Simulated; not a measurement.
## BiAu2: energy above given cell and pressure against volume ratio

Results calculated with an electronic-structure code, not measured. Plane-wave density functional theory, PAW datasets, Gaussian smearing 0.05 eV: equation of state, the given cell scaled in volume with shape and atoms relaxed at each volume.

The cell before it is scaled or strained (space group Fd-3m, No. 227):
```
CELL_PARAMETERS angstrom
0.00000 4.04210 4.04210
4.04210 0.00000 4.04210
4.04210 4.04210 0.00000
ATOMIC_POSITIONS crystal
Bi 0.50000 0.50000 0.50000
Bi 0.75000 0.75000 0.75000
Au 0.12500 0.12500 0.12500
Au 0.62500 0.12500 0.12500
Au 0.12500 0.12500 0.62500
Au 0.12500 0.62500 0.12500
```

Settings of every row: paw set soft_2; functional PBE; spin treatment none; moment partition spheres; spin axis none; wave cutoff 420 eV; k mesh 6x6x6; symmetry use detected.

Atom hubbard u: 0 on all atoms.

Limits: no spin-orbit coupling, which can matter with elements this heavy.

```
row  volume ratio  V (Å³/atom)  energy above given cell (meV per atom)  pressure (GPa)
  1         0.945       20.803                                   24.14           6.759
  2          0.96       21.133                                   12.38           4.681
  3          0.98       21.573                                    2.99           2.201
  4             1       22.013                                       0           0.019
  5          1.02       22.454                                       ?               ?
  6          1.04       22.894                                   10.23          -3.582
  7          1.07       23.554                                   29.57          -5.722
  8           1.1       24.215                                    56.9          -7.469
```

Question: what energy above given cell and pressure should row 5 give?

Worked fit of energy above given cell. Take u = (V_r/V)^(2/3) − 1 with V_r = 22.013 Å³ an atom, which is twice the finite (Eulerian) strain; such expansions in the strain, on which the Birch-Murnaghan equation of state is built, carry the rest volume and the bulk modulus. The shown rows have u = 0.03841, 0.02757, 0.01355, 0, -0.02582, -0.04411, -0.06158. Least squares give energy above given cell = 0.005 + 3.78 × u + 15804 × u² + 11984 × u³ meV per atom; a parabola predicts inner rows, each left out in turn, worse (root mean square 0.43 against 0.013 meV per atom). The rows lie off it by -0.01, 0.01, 0.00, -0.01, -0.01, 0.01, 0.00. Its lowest point lies at u = -0.0001, or V = 22.02 Å³ an atom, and the curvature there gives the bulk modulus with shape and atoms relaxed, B = (4/9)(1 + u)² E″(u)/V = 102 GPa. The withheld row has u = -0.01314, so the fit gives 0.005 + 3.78 × (-0.01314) + 15804 × (-0.01314)² + 11984 × (-0.01314)³ = 2.66 meV per atom.

The calculation gave 2.64 meV per atom. The fit lies 0.02 meV per atom (0.035 % of the column's range) above it; its largest miss of a shown row is 0.01 meV per atom.

Worked fit of pressure. Take u = (V_r/V)^(2/3) − 1 with V_r = 22.013 Å³ an atom, which is twice the finite (Eulerian) strain; such expansions in the strain, on which the Birch-Murnaghan equation of state is built, carry the rest volume and the bulk modulus. The shown rows have u = 0.03841, 0.02757, 0.01355, 0, -0.02582, -0.04411, -0.06158. Least squares give pressure = 0.0197 + 153.376 × u + 552.33 × u² + 592.3 × u³ GPa; a parabola predicts inner rows, each left out in turn, worse (root mean square 0.021 against 0.00077 GPa). The rows lie off it by 0.000, 0.000, 0.000, -0.001, 0.000, 0.000, 0.000. The pressure vanishes at u = -0.0001, or V = 22.02 Å³ an atom, and there the bulk modulus with shape and atoms relaxed is B = −V dP/dV = (2/3)(1 + u) dP/du = 102 GPa. The withheld row has u = -0.01314, so the fit gives 0.0197 + 153.376 × (-0.01314) + 552.33 × (-0.01314)² + 592.3 × (-0.01314)³ = -1.902 GPa.

The calculation gave -1.898 GPa. The fit lies 0.004 GPa (0.028 % of the column's range) below it; its largest miss of a shown row is 0.001 GPa.

Timing: 8 of the runs behind this (PBE single point; inputs of 6 atoms) needed 1.5 to 19 s of wall time each (median 1.7 s), on 4 threads of Arm Neoverse V2. Launch command: `dft run input.yaml --threads 4 --pin off --max-ram 7168MiB --backend cpu --events-out ev --progress --plain --runs-dir out`. The hosts were shared with other jobs. The program was a development build.
